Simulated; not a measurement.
# LaF3 with oxygen replacing F: Gradients around a point defect

Defect: oxygen replacing F, cell charge -1, 48 atoms; a supercell of LaF3 (space group P-3c1) built from a COD entry, with the ions relaxed around the defect (PBE).

```cif
data_structure
_symmetry_space_group_name_H-M 'P 1'
_symmetry_Int_Tables_number 1
_cell_length_a 7.1900
_cell_length_b 14.3800
_cell_length_c 7.3670
_cell_angle_alpha 90.000
_cell_angle_beta 90.000
_cell_angle_gamma 120.000
_cell_volume 659.64
loop_
_atom_site_label
_atom_site_type_symbol
_atom_site_fract_x
_atom_site_fract_y
_atom_site_fract_z
_atom_site_occupancy
La1 La 0.66063 0.00315 0.25489 1
La2 La 0.64301 0.49032 0.24607 1
La3 La 0.01511 0.33082 0.24845 1
La4 La 0.99823 0.82732 0.25116 1
La5 La 0.34244 0.17983 0.24705 1
La6 La 0.34124 0.66859 0.25389 1
La7 La 0.34222 0.00207 0.75346 1
La8 La 0.34430 0.50049 0.74849 1
La9 La 0.99953 0.17093 0.74967 1
La10 La 0.99594 0.66979 0.75213 1
La11 La 0.66180 0.32831 0.74783 1
La12 La 0.65709 0.82862 0.75414 1
F13 F 0.37425 0.02886 0.07997 1
F14 F 0.37114 0.52952 0.07660 1
F15 F 0.94432 0.15501 0.07787 1
F16 F 0.93879 0.65938 0.07850 1
F17 F 0.69035 0.31738 0.07453 1
F18 F 0.68126 0.80964 0.08271 1
F19 F 0.03221 0.16478 0.42405 1
F20 F 0.06545 0.68508 0.42391 1
F21 F 0.29825 0.48436 0.42347 1
F22 F 0.30344 0.96641 0.42440 1
F23 F 0.66236 0.35013 0.42497 1
F24 F 0.63678 0.84905 0.42390 1
F25 F 0.63629 0.47241 0.91054 1
F26 F 0.63963 0.97073 0.92498 1
F27 F 0.06130 0.34605 0.91448 1
F28 F 0.05155 0.84840 0.91951 1
F29 F 0.30914 0.18132 0.91170 1
F30 F 0.30223 0.68094 0.92340 1
F31 F 0.94861 0.31052 0.58239 1
F32 F 0.93430 0.81026 0.58210 1
F33 F 0.67501 0.02789 0.58908 1
F34 F 0.68327 0.53098 0.57735 1
F35 F 0.37951 0.15804 0.57768 1
F36 F 0.37861 0.66251 0.58824 1
O37 O 0.33158 0.33330 0.21255 1
F38 F 0.33481 0.83325 0.18539 1
F39 F 0.66823 0.16813 0.31157 1
F40 F 0.66581 0.66554 0.31768 1
F41 F 0.66867 0.16713 0.82234 1
F42 F 0.66510 0.66636 0.82087 1
F43 F 0.33645 0.33311 0.67556 1
F44 F 0.33037 0.83359 0.69549 1
F45 F 0.99838 0.99706 0.23438 1
F46 F 0.00085 0.50255 0.22813 1
F47 F 0.99892 0.99996 0.73509 1
F48 F 0.00125 0.50014 0.73739 1
```

Sites (sets of like atoms) are named by element and the number of their first atom in this list.

The defect sits at fractional position (0.3316, 0.3333, 0.2125).

Level of theory: DFT, PBE, plane waves and PAW, scalar-relativistic, 420 eV cutoff, Γ-centred 3×2×3 k-points, Fermi–Dirac smearing 0.01 eV, cell charge -1.

C_Q = eQV_zz/h, which is 24.18 MHz for Q = 1 b and V_zz = 10²¹ V/m²; η = (V_xx − V_yy)/V_zz.

Moments used: Q(17O) = -25.58 mb; Q(139La) = 206.0 mb. A dash for C_Q marks nuclei without such a moment.

The last gradient column comes from a run on the pure host: its own cell of 24 atoms at the same lattice, PBE, 4×4×3 k-points, ions relaxed with PBE. Small differences can come from the two k-meshes.

Problem. List the sites by distance from the defect with their parameters.

Solution. The run is not spin-polarised.

```tsv
site	atoms alike	distance (Å)	to the next image (Å)	V_zz (10²¹ V/m²)	η	C_Q (MHz)	V_zz (η) in the pure host
O	1	0.00	7.19	-0.26	0.68	0.162	F -3.62 (0.00)
La5	1	2.26	6.31	-10.38	0.51	-51.7	-3.86 (0.85)
La2	1	2.26	6.39	-9.64	0.56	-48.0	-3.86 (0.85)
La3	1	2.27	4.94	-11.15	0.45	-55.6	-3.86 (0.85)
F23	1	2.75	5.18	1.91	0.90	–	-2.20 (0.45)
F21	1	2.78	6.25	1.50	0.38	–	-2.20 (0.45)
La12	1	7.14	7.24	-4.76	0.55	-23.7	-3.86 (0.85)
F44	1	8.01	8.02	-3.65	0.02	–	-3.62 (0.00)
```

The nearest sites are listed, then the nearest (where missing) and the farthest of each element: 8 of 48 sites, with |V_zz| up to 5.25 on the others.

Against the pure host, among the host's own atoms, the gradient tensor moves most on La3 at 2.27 Å, by 10.15 along its most changed direction (V_zz from -3.86 to -11.15, now along another axis); on F44, the farthest listed (8.01 Å), it moves by 0.08. On La5, La2, La3, F23 and F21 the largest value lies along another axis than in the host, so the two V_zz can't be compared directly.

The impurity has 3 La at 2.26–2.27 Å.

The defect repeats with the cell of 48 atoms, so it feels its images. La12 and F44 lie about as near to a second image as to the first, so V_zz and η there (zeros too) aren't those beside a lone defect. The shape of the repeated cell lowers the symmetry of the defect's site from 3 to 1, so η and the spread among like neighbours partly reflect the cell. A uniform background compensates the cell's charge. Without spin–orbit coupling (the program notes it for La) the gradients can shift by some per cent, and by up to a factor of two, as the program warns. Where η is near 1 the sign of V_zz means little.

The relaxation (9 steps) took 3.2 min of wall time (12 min of CPU time) and 4.2 GiB at its peak, on 4 threads of AMD EPYC 9R45 96-Core Processor (Zen 5) (x86_64; 32 cores open to the job, memory cap 8.0 GiB, no GPU), a shared host with a load of 0.3 a core.
